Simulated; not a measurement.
**Trial structures of TmMg: starts and ends**

These are results of DFT PBE, scalar-relativistic, plane waves, PAW, and for the lanthanide a 4f-in-core norm-conserving potential, in the program, not measurements. All cells share a 690 eV cutoff and Γ-centred k meshes spaced about 0.3 Å⁻¹ or finer (0.25 for metals, 2π included). No spin polarisation in the final relaxations.

Each guess was relaxed in cell and atoms at zero pressure, within the symmetry of its start. These are static total energies at zero pressure. Coordination counts all near atoms (those within 1.25 times the shortest distance at each site; a plus sign parts nearer from farther groups).

```tsv
guess	made from	start group	V start (Å³/atom)	end group	V end (Å³/atom)	coordination at the end	gap on mesh (eV)	E over the lowest end (meV/atom)
1	random cell	P6_3/mmc	22.2	?	?	?	?	?
2	random cell	Fd-3m	21.1	Fd-3m (NaTl (B32))	26.6	Tm 8+6, Mg 8+6	0	131
3	PrCd type	Pm-3m	21.2	Pm-3m (caesium chloride)	26.1	Tm 8+6, Mg 8+6	0	0
4	random cell	R-3m	21.0	R-3m (CuPt (L1_1))	27.3	Tm 12, Mg 12	0	89
5	MgZr type	P-6m2	27.0	P-6m2	26.9	Tm 12, Mg 12	0	140
6	CeMg type	P-3m1	21.1	P-3m1	26.9	Tm 12, Mg 12	0	95
```

Guess 1 as it starts:

```xyz
4
Lattice="3.7686 0.0000 0.0000 -1.8843 3.2637 0.0000 0.0000 0.0000 7.2277" Properties=species:S:1:pos:R:3 pbc="T T T"
Tm    0.0000    2.1758    5.4208
Tm    1.8843    1.0879    1.8069
Mg    0.0000    0.0000    0.0000
Mg    0.0000    0.0000    3.6138
```

Question: Predict the end of this guess and its energy over the lowest end.

Answer: It ends in Tm and Mg ordered on dhcp sites, space group P6_3/mmc (No. 194), with a = 3.451 Å, c = 10.600 Å, 27.3 Å³/atom and no gap. It lies 85 meV/atom over the lowest end, above guess 3 and within the noise of guess 4. Counting all near atoms, this end has Tm 12, Mg 12 and the lowest (guess 3) has Tm 8+6, Mg 8+6.

```cif
data_structure
_symmetry_space_group_name_H-M 'P6_3/mmc'
_symmetry_Int_Tables_number 194
_cell_length_a 3.4509
_cell_length_b 3.4509
_cell_length_c 10.5998
_cell_angle_alpha 90.000
_cell_angle_beta 90.000
_cell_angle_gamma 120.000
_cell_volume 109.32
loop_
_atom_site_label
_atom_site_type_symbol
_atom_site_symmetry_multiplicity
_atom_site_Wyckoff_symbol
_atom_site_fract_x
_atom_site_fract_y
_atom_site_fract_z
_atom_site_occupancy
Tm1 Tm 2 d 0.33333 0.66667 0.75000 1
Mg1 Mg 2 a 0.00000 0.00000 0.00000 1
```

Formation energies are uncorrected and refer to the elements' standard structures at the same level.

Question: Is the lowest end bound against the elements?

Answer: Yes: its formation energy is −0.06 eV/atom. A negative formation energy is needed for stability but isn't enough: competing phases decide.

For metals, differences of a few meV/atom aren't resolved. With atoms moved at random, Pm-3m and R-3m came back. Without a clear test, and held by symmetry: P6_3/mmc, P-3m1, Fd-3m and P-6m2. The Pm-3m cell has the structure into which a cell as deposited in COD relaxes. Some structure types and database cells were kept out of the candidates from the start, so a known form may be missing.

The lanthanide is trivalent by construction, without f bands, f moments or other valences. The reference runs of the other elements, and any phases without the lanthanide, used 420 eV, which shifts energies against them by under 10 meV/atom. The lanthanide's reference is the lowest of its hcp, dhcp and fcc cells.

Time and hardware: 14 of the runs behind this (PBE cell relaxation; inputs of 2 to 4 atoms) took 8.1 s to 3.6 min of wall time each (median 27 s), on one thread of Arm Neoverse V2. Launch command: `dft run input.yaml --threads 1 --pin off --max-ram 2816MiB --backend cpu --events-out ev --progress --plain --runs-dir out`. The hosts were shared, and the program was a development build.
